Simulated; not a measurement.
SiO2 (R32) from a database structure at its r2SCAN geometry, run in a PAW code at 2 levels of theory. Spin-unpolarised throughout; all numbers are computed.

The r2SCAN input:
```yaml
crystal:
  lattice:
    - [3.9781307033, 2.2967748324, 2.6161978115]
    - [-3.9781307033, 2.2967748324, 2.6161978115]
    - [0.0, -4.5935496648, 2.6161978115]
  atoms:
    - { symbol: Si, position: [0.7153431048, 0.2846568952, 0.5] }
    - { symbol: Si, position: [0.5, 0.7153431048, 0.2846568952] }
    - { symbol: Si, position: [0.2846568952, 0.5, 0.7153431048] }
    - { symbol: O, position: [0.3095538613, 0.6904461387, 0.5] }
    - { symbol: O, position: [0.5, 0.3095538613, 0.6904461387] }
    - { symbol: O, position: [0.6904461387, 0.5, 0.3095538613] }
    - { symbol: O, position: [0.0, 0.3339272339, 0.6660727661] }
    - { symbol: O, position: [0.6660727661, 0.0, 0.3339272339] }
    - { symbol: O, position: [0.3339272339, 0.6660727661, 0.0] }
kpoints:
  mp_grid: { grid: [6, 6, 6] }
  band_path:
    path:
      - [0.0, 0.0, 0.0]
      - [0.5, 0.0, 0.0]
      - [0.5, -0.5, 0.5]
      - [0.3829151471, -0.6170848529, 0.3829151471]
      - [0.5, -0.5, 0.0]
      - [0.197917, 0.197917, 0.197917]
    npoints: 1
hamiltonian:
  xc: r2scan
scf:
  occupations: { method: fixed }
  n_extra_bands: 6
output:
  forces: true
  stress: true
  eigenvalues: true
```

Main results, then, where recorded, the levels near the gap in eV from the Fermi energy (columns number the bands from 0), one row a point of the path (Γ, L, T, P₀, F, P₂–Γ (0.48)):
```
Crystal: 9 atoms, lattice volume = 143.423 Å³
Symmetry: 6 space group operations
Space group: R32 (ITA 155)
```
```
Basis set: ecut = 500 eV, 3663 PW (Γ)
Bands: 30, of which v1, the nominal top of the filled ones, is band 24 counted from 1 (23 counted from 0)
k-points: 32 of 216 (time reversal used)
Free energy (F): -5339.939858 eV
Fermi energy:    -0.120663 eV
--- Forces (eV/Å), atoms counted from 1 ---
  atom   1  Si    -0.00011      0.00000      0.00000
  atom   2  Si      0.00005    -0.00009      0.00000
  atom   3  Si      0.00005      0.00009      0.00000
  atom   4  O       0.00002      0.00000      0.00000
  atom   5  O     -0.00001      0.00002      0.00000
  atom   6  O     -0.00001    -0.00002      0.00000
  atom   7  O       0.00007    -0.00011      0.00000
  atom   8  O       0.00007      0.00011      0.00000
  atom   9  O     -0.00013      0.00000      0.00000
--- Stress (GPa, compression-positive) ---
        0.012681       0.000000       0.000000
        0.000000       0.012681       0.000000
        0.000000       0.000000       0.010069
  P = ⅓ Tr σ = 0.0118 GPa (0.118 kbar)
```
```tsv
band_21	band_22	band_23	band_24	band_25	band_26
-0.357	-0.357	-0.007	6.365	9.915	10.331
-0.803	-0.290	-0.045	8.043	8.447	9.820
-0.996	-0.786	-0.786	9.320	9.796	10.446
-0.918	-0.716	-0.388	9.198	9.743	9.792
-0.814	-0.451	-0.160	8.691	9.429	9.563
-0.785	-0.455	0.012	7.653	9.338	10.110
```

With r2SCAN the valence top lies at P₂–Γ (0.48 of the way from P₂) and the conduction bottom at Γ, 6.35 eV higher; the smallest vertical gap, at Γ, is 6.37 eV. Least and direct gap differ so little that the kind isn't settled.

Q: In the first input these blocks are replaced (the band path and keys that only write files left aside):
```yaml
kpoints:
  mp_grid: { grid: [4, 4, 4] }
hamiltonian:
  xc: hse06
```
What comes out?

A:
```
Basis set: ecut = 420 eV, 2799 PW (Γ)
Bands: 30, of which v1, the nominal top of the filled ones, is band 24 counted from 1 (23 counted from 0)
k-points: 13 of 64 (time reversal used)
Exchange kernel: α = 0.2500, screened, ω = 0.2079 Å⁻¹, Wigner–Seitz truncation, v(0) = 1046.0831 eV·Å³, q-mesh 4×4×4
hybrid outer 1: dexx = +1.723e-2 eV, tail = 3.16e-5 eV
hybrid outer 2: dexx = +4.302e-7 eV, tail = 7.47e-9 eV, Δε = 1.43e-3 eV, ΔF = 5.78e-3 eV/Å
Free energy (F): -5323.066785 eV
Fermi energy:    -1.006506 eV
--- Forces (eV/Å), atoms counted from 1 ---
  atom   1  Si    -0.03295      0.00000      0.00000
  atom   2  Si      0.01647    -0.02853      0.00000
  atom   3  Si      0.01647      0.02853      0.00000
  atom   4  O       0.07214      0.00000      0.00000
  atom   5  O     -0.03607      0.06247      0.00000
  atom   6  O     -0.03607    -0.06247      0.00000
  atom   7  O     -0.01587      0.02748      0.00000
  atom   8  O     -0.01587    -0.02748      0.00000
  atom   9  O       0.03173      0.00000      0.00000
--- Stress (GPa, compression-positive) ---
       -0.143732       0.000000       0.000000
        0.000000      -0.143732       0.000000
        0.000000       0.000000      -0.059874
  P = ⅓ Tr σ = -0.1158 GPa (-1.158 kbar)
```
```tsv
band_21	band_22	band_23	band_24	band_25	band_26
-0.366	-0.366	0.000	7.473	11.103	11.403
-0.834	-0.300	-0.042	9.206	9.539	10.908
-1.007	-0.816	-0.816	10.433	11.007	11.586
-0.935	-0.737	-0.402	10.323	10.914	10.937
-0.831	-0.462	-0.163	9.814	10.526	10.742
-0.811	-0.471	0.016	8.775	10.492	11.182
```
The HSE06 gap is indirect, 7.46 eV (P₂–Γ (0.48 of the way from P₂) to Γ), below the direct gap of 7.47 eV at Γ. Least and direct gap differ so little that the kind isn't settled. The mean stress, -0.1 GPa, is small, and the program warns that its thresholds are loose for a hybrid's stress.

The hybrids run on coarser meshes, which limits their stresses and small splittings of levels.

Totals of different functionals can't be compared.

The meshes of the hybrids are coarse, so their gaps aren't converged to the digits shown.

Run times: 5 timed runs behind this (inputs of 9 atoms) took 5 to 67 s of wall time each (median 7.9 s), on 4 threads of Intel Xeon 6975P-C (Granite Rapids). For example: r2SCAN single point, 5.2 s; r2SCAN relaxation, 16 s; HSE06 single point, 67 s. Launch command: `dft run input.yaml --threads 4 --pin off --max-ram 6451MiB --backend cpu --events-out ev --progress --plain --runs-dir out`. This isn't a like-for-like benchmark. The hosts were shared, and the program was a development build.
